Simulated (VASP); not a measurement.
# Mn3Si (P1) in VASP: reference runs

Aim: a first look at Mn3Si with PBE, on the cell as given.

All numbers are computed with VASP 6.6.1; they aren't measurements. Logs are shortened: lines on timing, memory, paths and dates and some standing lists are left out, and cuts for length are marked.

**1. The cell of the first run**

The typed cell holds 4 atoms: a = 2.791 Å, b = 2.791 Å, c = 5.684 Å, α = 90.00°, β = 90.00°, γ = 90.00°.

The cell comes from a database or a generator and needn't be the stable form of this composition.

**2. Single point, PBE, collinear spin, ferromagnetic start (all atoms moved at random, sigma 0.15 Å a component)**

The input, INCAR:

```
PREC = Accurate ; ENCUT = 520
EDIFF = 1E-7 ; ISMEAR = -1
SIGMA = 0.05 ; LREAL = F
LASPH = T ; NELM = 150
ALGO = Normal ; ISIF = 2
LWAVE = F ; LCHARG = F
ISPIN = 2 ; MAGMOM = 4 4 4 0
LORBIT = 11 ; LMAXMIX = 4
GGA = PE ; NBANDS = 34
```

The input, KPOINTS:

```
regular mesh
0
Gamma
  10 10 5
```

The input, POSCAR:

```
Mn3Si
1.0
    2.7912010000      0.0000000000      0.0000000000
    0.0000000000      2.7912010000      0.0000000000
    0.0000000000      0.0000000000      5.6843340000
Mn Si
3 1
Direct
    0.9804222000      0.0118740000      0.7400755300
    0.0415253200      0.0336472700      0.2866430500
    0.4967988500      0.4118806700      0.9842404200
    0.4812536200      0.5425980600      0.4890410000
```

Potentials or basis: VASP PAW PBE potentials, release 64 (Mn_pv, Si).

The run is started by

```bash
$ cat potpaw_PBE.64/Mn_pv/POTCAR potpaw_PBE.64/Si/POTCAR > POTCAR
$ mpirun -np 1 vasp_std > vasp.out
```

OUTCAR:

```text
PREC = Accurate
   ENCUT = 520
   EDIFF = 1E-7
   ISMEAR = -1
   LREAL = F
   LASPH = T
   NELM = 150
   ISIF = 2
   ISPIN = 2
   LORBIT = 11
   GGA = PE

 ion  position               nearest neighbor table
   1  0.980  0.012  0.740-   3 2.23   3 2.29   4 2.39   4 2.39   4 2.48   4 2.49   3 2.56   2 2.58
                             3 2.61   2 3.11
   2  0.042  0.034  0.287-   4 2.17   4 2.20   4 2.38   3 2.38   4 2.41   3 2.53   1 2.58   3 2.75
                             3 2.88   1 3.11
   3  0.497  0.412  0.984-   1 2.23   1 2.29   2 2.38   2 2.53   1 2.56   1 2.61   2 2.75   4 2.84
                             2 2.88   4 2.89
   4  0.481  0.543  0.489-   2 2.17   2 2.20   2 2.38   1 2.39   1 2.39   2 2.41   1 2.48   1 2.49
                             3 2.84   3 2.89

  LATTYP: Found a simple tetragonal cell.
 ALAT       =     2.7912010000
 C/A-ratio  =     2.0365190468

  Lattice vectors:

 A1 = (   2.7912010000,   0.0000000000,   0.0000000000)
 A2 = (   0.0000000000,   2.7912010000,   0.0000000000)
 A3 = (   0.0000000000,   0.0000000000,   5.6843340000)

Analysis of symmetry for initial positions (statically):
=====================================================================
 Subroutine PRICEL returns:
 Original cell was already a primitive cell.

 Routine SETGRP: Setting up the symmetry group for a
 simple tetragonal supercell.

 Subroutine GETGRP returns: Found  1 space group operations
 (whereof  1 operations were pure point group operations)
 out of a pool of 16 trial point group operations.

The static configuration has the point symmetry C_1 .

Analysis of symmetry for dynamics (positions and initial velocities):
=====================================================================
 Subroutine PRICEL returns:
 Original cell was already a primitive cell.

 Routine SETGRP: Setting up the symmetry group for a
 simple tetragonal supercell.

 Subroutine GETGRP returns: Found  1 space group operations
 (whereof  1 operations were pure point group operations)
 out of a pool of 16 trial point group operations.

The dynamic configuration has the point symmetry C_1 .

Analysis of structural, dynamic, and magnetic symmetry:
=====================================================================
 Subroutine PRICEL returns:
 Original cell was already a primitive cell.

 Routine SETGRP: Setting up the symmetry group for a
 simple tetragonal supercell.

 Subroutine GETGRP returns: Found  1 space group operations
 (whereof  1 operations were pure point group operations)
 out of a pool of 16 trial point group operations.

The overall configuration has the point symmetry C_1 .

 Subroutine INISYM returns: Found  1 space group operations
 (whereof  1 operations are pure point group operations),
 and found     1 'primitive' translations

----------------------------------------------------------------------------------------

                                     Primitive cell

  volume of cell :      44.2855

  direct lattice vectors                    reciprocal lattice vectors
     2.791201000  0.000000000  0.000000000     0.358268717  0.000000000  0.000000000
     0.000000000  2.791201000  0.000000000     0.000000000  0.358268717  0.000000000
     0.000000000  0.000000000  5.684334000     0.000000000  0.000000000  0.175922105

  length of vectors
     2.791201000  2.791201000  5.684334000     0.358268717  0.358268717  0.175922105

  position of ions in fractional coordinates (direct lattice)
     0.980422200  0.011874000  0.740075530
     0.041525320  0.033647270  0.286643050
     0.496798850  0.411880670  0.984240420
     0.481253620  0.542598060  0.489041000

  ion indices of the primitive-cell ions
   primitive index   ion index
                 1           1
                 2           2
                 3           3
                 4           4

----------------------------------------------------------------------------------------

 KPOINTS: regular mesh

Automatic generation of k-mesh.
 Grid dimensions read from file:
 generate k-points for:   10   10    5

 Generating k-lattice:

  Cartesian coordinates                     Fractional coordinates (reciprocal lattice)
     0.035826872  0.000000000  0.000000000     0.100000000  0.000000000  0.000000000
     0.000000000  0.035826872  0.000000000     0.000000000  0.100000000  0.000000000
     0.000000000  0.000000000  0.035184421     0.000000000  0.000000000  0.200000000

  Length of vectors
     0.035826872  0.035826872  0.035184421

  Shift w.r.t. Gamma in fractional coordinates (k-lattice)
     0.000000000  0.000000000  0.000000000

 Subroutine IBZKPT returns following result:
 ===========================================

 Found    252 irreducible k-points:

 Following reciprocal coordinates:
            Coordinates               Weight
  0.000000  0.000000  0.000000      1.000000
  0.100000  0.000000  0.000000      2.000000
  0.000000  0.100000  0.000000      2.000000
  0.200000  0.000000  0.000000      2.000000
  0.000000  0.200000  0.000000      2.000000
  0.300000  0.000000  0.000000      2.000000
[... 16 lines left out ...]
 -0.100000  0.400000  0.000000      2.000000
 -0.400000  0.100000  0.000000      2.000000
 [... further k-points ...]
   k-points           NKPTS =    252   k-points in BZ     NKDIM =    252   number of bands    NBANDS=     34
   number of dos      NEDOS =    301   number of ions     NIONS =      4
   total plane-waves  NPLWV =  24192
   dimension x,y,z NGX =    24 NGY =   24 NGZ =   42
   dimension x,y,z NGXF=    48 NGYF=   48 NGZF=   84
   ions per type =               3   1
   NGX,Y,Z   is equivalent  to a cutoff of  14.29, 14.29, 12.28 a.u.
   NGXF,Y,Z  is equivalent  to a cutoff of  28.59, 28.59, 24.57 a.u.
 SYSTEM =  unknown system
   PREC   = accura    normal or accurate (medium, high low for compatibility)
   ISTART =      0    job   : 0-new  1-cont  2-samecut
   ICHARG =      2    charge: 1-file 2-atom 10-const
   ISPIN  =      2    spin polarized calculation?
   LNONCOLLINEAR =      F non collinear calculations
   LSORBIT =      F    spin-orbit coupling
   LASPH  =      T    aspherical Exc in radial PAW
   ENCUT  =  520.0 eV  38.22 Ry    6.18 a.u.   5.19  5.19 10.57*2*pi/ulx,y,z
   NELM   =    150;   NELMIN=  2; NELMDL= -5     # of ELM steps
   EDIFF  = 0.1E-06   stopping-criterion for ELM
   LREAL  =      F    real-space projection
   EDIFFG = 0.1E-05   stopping-criterion for IOM
   NSW    =      0    number of steps for IOM
   IBRION =     -1    ionic relax: 0-MD 1-quasi-New 2-CG
   NFREE  =      0    steps in history (QN), initial steepest desc. (CG)
   ISIF   =      2    stress and relaxation
   ISYM   =      2    0-nonsym 1-usesym 2-fastsym
   POTIM  = 0.5000    time-step for ionic-motion
   TEBEG  =    0.0;   TEEND  =   0.0 temperature during run
   PSTRESS=    0.0 pullay stress
   NELECT =      43.0000    total number of electrons
   NUPDOWN=      -1.0000    fix difference up-down
   EMIN   =  10.00;   EMAX   =-10.00  energy-range for DOS
   EFERMI =   0.00;   METHOD = LEGACY
   ISMEAR =    -1;   SIGMA  =   0.05  broadening in eV -4-tet -1-fermi 0-gaus
   EFERMI_NEDOS =   21; number of points for ismear=-14 and -15
   IALGO  =     38    algorithm
   IMIX   =      4    mixing-type and parameters
     AMIX     =   0.40;   BMIX     =  1.00
     AMIX_MAG =   1.60;   BMIX_MAG =  1.00
  volume/ion in A,a.u.               =      11.07        74.71
  Fermi-wavevector in a.u.,A,eV,Ry     =   1.621102  3.063439 35.755732  2.627972
  Thomas-Fermi vector in A             =   2.714933
   LORBIT       =     11    0 simple, 1 ext, 2 COOP (PROOUT), +10 PAW based schemes
   GGA     = PE    functional components
   LHFCALC =     F    Hartree Fock is set to
   AEXX    =    0.0000 exact exchange contribution
   IVDW    =     0    specifies the selected vdW correction
   LEPSILON=     F    determine dielectric tensor
   LRPA    =     F    only Hartree local field effects (RPA)
 spin polarized calculation
  energy-cutoff  :      520.00
  volume of cell :       44.29
 maximum number of plane-waves:      1216
 NGX is ok and might be reduce to    24
   NGX = 11   NGY = 11   NGZ = 21

 number of electron      43.0000000 magnetization      12.0000000

 number of electron      43.0000004 magnetization       1.1089138

 Free energy of the ion-electron system (eV)
  ---------------------------------------------------
  ext. energy  EPLUGINS =         0.00000000
  ---------------------------------------------------
  free energy    TOTEN  =       -32.51979758 eV

  energy without entropy =      -32.49133057  energy(sigma->0) =      -32.50556408

 E-fermi :  11.0323     XC(G=0): -13.3901

 val. band max:       11.0317662478   @ k =   0.0000  -0.4000   0.4000
 cond. band min:      11.0326941826   @ k =   0.5000   0.4000   0.0000
 fundamental gap:      0.0009279348
 Fermi energy:        11.0322515641

 spin component 1

 k-point     1 :       0.0000    0.0000    0.0000
  band No.  band energies     occupation
      1     -38.3101      1.00000
      2     -38.1515      1.00000
      3     -38.1371      1.00000
      4     -36.6720      1.00000
      5     -36.5809      1.00000
      6     -36.5470      1.00000
[... 853 lines left out ...]
     32      22.1731      0.00000
     33      22.7348      0.00000

 [... further k-points ...]

 spin component 2

 k-point     1 :       0.0000    0.0000    0.0000
  band No.  band energies     occupation
      1     -37.2336      1.00000
      2     -37.1530      1.00000
      3     -37.1458      1.00000
      4     -36.9750      1.00000
      5     -36.8283      1.00000
      6     -36.8197      1.00000
[... 853 lines left out ...]
     32      22.2713      0.00000
     33      22.7620      0.00000

 [... further k-points ...]

 [bands above 33 left out]

------------------------ aborting loop because EDIFF is reached ----------------------------------------

  FORCE on cell =-STRESS in cart. coord.  units (eV):
  Direction    XX          YY          ZZ          XY          YZ          ZX
  --------------------------------------------------------------------------------------
  -------------------------------------------------------------------------------------
  Total        2.5610398      2.4121299      3.0058683     -0.2088078      0.5542678      1.0660981
  in kB       92.6541967     87.2668844    108.7473598     -7.5543205     20.0524948     38.5696697
  external PRESSURE =      96.2228136 kB  Pullay stress =       0.0000000 kB

 VOLUME and BASIS-vectors are now :
 -----------------------------------------------------------------------------
  energy-cutoff  :      520.00
  volume of cell :       44.29
      direct lattice vectors                 reciprocal lattice vectors
     2.791201000  0.000000000  0.000000000     0.358268717  0.000000000  0.000000000
     0.000000000  2.791201000  0.000000000     0.000000000  0.358268717  0.000000000
     0.000000000  0.000000000  5.684334000     0.000000000  0.000000000  0.175922105

 POSITION                                       TOTAL-FORCE (eV/Angst)
 -----------------------------------------------------------------------------------
      2.73656      0.03314      4.20684         0.443065     -0.714133      0.623675
      0.11591      0.09392      1.62937        -1.848489     -0.394089     -2.831285
      1.38667      1.14964      5.59475        -0.069453      1.868128      0.997809
      1.34328      1.51450      2.77987         1.474876     -0.759905      1.209801
 -----------------------------------------------------------------------------------
    total drift:                                0.000340      0.001061     -0.000062

  FREE ENERGIE OF THE ION-ELECTRON SYSTEM (eV)
  ---------------------------------------------------
  free  energy   TOTEN  =       -32.5197975844 eV

  energy  without entropy=      -32.4913305664  energy(sigma->0) =      -32.50556408

 total charge

# of ion       s       p       d       tot
------------------------------------------
    1        0.381   6.389   5.294  12.063
    2        0.376   6.399   5.356  12.131
    3        0.394   6.352   5.088  11.835
    4        0.744   0.975   0.000   1.719
--------------------------------------------------
tot          1.894  20.116  15.738  37.748

 magnetization (x)

# of ion       s       p       d       tot
------------------------------------------
    1       -0.009  -0.015  -0.522  -0.545
    2       -0.005  -0.013  -0.466  -0.484
    3        0.013   0.008   2.066   2.086
    4        0.013   0.026   0.000   0.039
--------------------------------------------------
tot          0.012   0.005   1.078   1.096
```

Wall time 11 min (1 thread of Intel Xeon Platinum 8488C (Sapphire Rapids), shared host); peak memory 0.57 GiB.

What came out:

```yaml
Free_energy: -32.5198 eV
Pressure: 9.6 GPa
Largest_force: 3.404 eV/Å
Band_gap_on_the_k_mesh: none (metal or under the smearing width)
Net_moment: 1.11 μB per cell
Site_moments: Mn -0.55, -0.48, +2.09; Si +0.04 μB
Valence_electrons_inside_the_program's_atomic_spheres: Mn 12.06, 12.13, 11.84; Si 1.72
```

Forces on the atoms (eV/Å):
```
Mn   0.443 -0.714  0.624
Mn  -1.848 -0.394 -2.831
Mn  -0.069  1.868  0.998
Si   1.475 -0.760  1.210
```

Levels at points of the mesh, in eV from the Fermi level:
Spin up:
```csv
k point,band 18,band 19,band 20,band 21,band 22,band 23,band 24,band 25,band 26,band 27
"(0.00, 0.00, 0.00)",-1.49,-1.13,-0.84,-0.60,-0.44,0.51,0.75,0.96,1.17,1.78
"(0.50, 0.00, 0.00)",-1.61,-1.13,-0.92,-0.59,-0.22,0.10,0.15,0.57,0.87,1.18
"(0.00, 0.50, 0.00)",-1.50,-1.19,-1.04,-0.67,-0.17,0.17,0.33,0.54,1.17,1.25
"(0.50, 0.50, 0.00)",-1.28,-0.39,-0.38,-0.28,0.26,0.44,1.04,1.25,1.32,2.76
```
Spin down:
```tsv
k point	band 19	band 20	band 21	band 22	band 23	band 24
(0.00, 0.00, 0.00)	-0.66	-0.42	-0.21	0.07	0.87	1.24
(0.50, 0.00, 0.00)	-1.28	-0.91	-0.42	0.11	0.52	0.95
(0.00, 0.50, 0.00)	-1.32	-0.93	-0.20	-0.01	0.50	1.05
(0.50, 0.50, 0.00)	-0.23	0.16	0.25	0.82	0.92	1.06
```

Caveat: forces of over 1 eV/Å show positions far from the minimum, so gaps and moduli don't describe the material at rest.
